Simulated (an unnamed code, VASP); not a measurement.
## Two plane-wave programs on TiH2

INCAR

```
ALGO = Fast
EDIFF = 1E-6
ENCUT = 520
GGA = PE
ISIF = 2
ISMEAR = 0
LASPH = T
LCHARG = F
LREAL = F
LWAVE = F
NBANDS = 14
NELM = 100
PREC = Accurate
SIGMA = 0.1
```

File KPOINTS:

```
k-points
0
Gamma
  18 18 18
```

The input POSCAR:

```
TiH2
1.0
   -1.6008293311      1.6008293311      2.1041402347
    1.6008293311     -1.6008293311      2.1041402347
    1.6008293311      1.6008293311     -2.1041402347
Ti H
1 2
Direct
    0.0000000000      0.0000000000      0.0000000000
    0.7500000000      0.2500000000      0.5000000000
    0.2500000000      0.7500000000      0.5000000000
```

Input for the unnamed code:

```yaml
crystal:
  lattice:
    - [-1.6008293311, 1.6008293311, 2.1041402347]
    - [1.6008293311, -1.6008293311, 2.1041402347]
    - [1.6008293311, 1.6008293311, -2.1041402347]
  atoms:
    - { symbol: Ti, position: [0.0, 0.0, 0.0] }
    - { symbol: H, position: [0.75, 0.25, 0.5] }
    - { symbol: H, position: [0.25, 0.75, 0.5] }
basis:
  ecutwfc: 420
kpoints:
  mp_grid: { grid: [18, 18, 18] }
  band_path:
    path:
      - [[0.0, 0.0, 0.0], [0.0, 0.0, 0.5], [0.25, 0.25, 0.25], [0.0, 0.5, 0.0], [0.0, 0.0, 0.0], [0.5, 0.5, -0.5], [0.39470406, 0.60529594, -0.39470406]]
      - [[-0.39470406, 0.39470406, 0.39470406], [0.0, 0.0, 0.0]]
      - [[0.0, 0.0, 0.5], [-0.28940812, 0.28940812, 0.5]]
      - [[0.5, 0.5, -0.28940812], [0.5, 0.5, -0.5]]
    npoints: 14
hamiltonian:
  xc: pbe
scf:
  occupations: { method: gaussian, width: 0.1 }
  n_extra_bands: 7
output:
  forces: true
  stress: true
  eigenvalues: true
  populations: true
  dos: { projected: true, de: 0.02, nscf_kmesh: { grid: [27, 27, 27] } }
  bader: true
  write_density: true
  write_potential: true
  elf: true
  volumetric_format: npy
```

Alike in both runs: task single point; functional PBE; k mesh 18 × 18 × 18; occupations gaussian, width 0.1 eV; no spin polarisation.

|  | VASP | unnamed code |
| --- | --- | --- |
| version | VASP 6.6.1 | unnamed code |
| potentials or method | VASP PAW PBE potentials, release 64 (Ti_sv, H) | scalar-relativistic, plane waves, PAW |
| plane-wave cutoff (eV) | 520 | 420 |
| valence electrons in the cell | 14 | 14 |

|  | VASP | unnamed code | unnamed code less VASP |
| --- | --- | --- | --- |
| gap on the k mesh at the Fermi level (eV) | none | none | - |
| pressure (GPa) | 0.0 | 0.0 | +0.04 |

A gap of «none» marks a metal or a gap that the smearing closes. The functional is the same, so the differences come from potentials, cutoffs and numerics.

Time and hardware:

|  | unnamed code | VASP |
| --- | --- | --- |
| wall time | 22 s | not given |
| run on | 1 thread | 1 core |
| processor | Intel Xeon 6975P-C (Granite Rapids) | Intel Xeon 6975P-C (Granite Rapids) |
| launch command | `dft run input.yaml --threads 1 --pin off --max-ram 2560MiB --backend cpu --events-out ev --progress --plain --runs-dir out` | `mpirun -np 1 vasp_std > vasp.out` |

Each run was timed once on a shared host, so it is rough. A time includes anything else that the run computed. The unnamed code was a development build. These times show the scale of the cost.
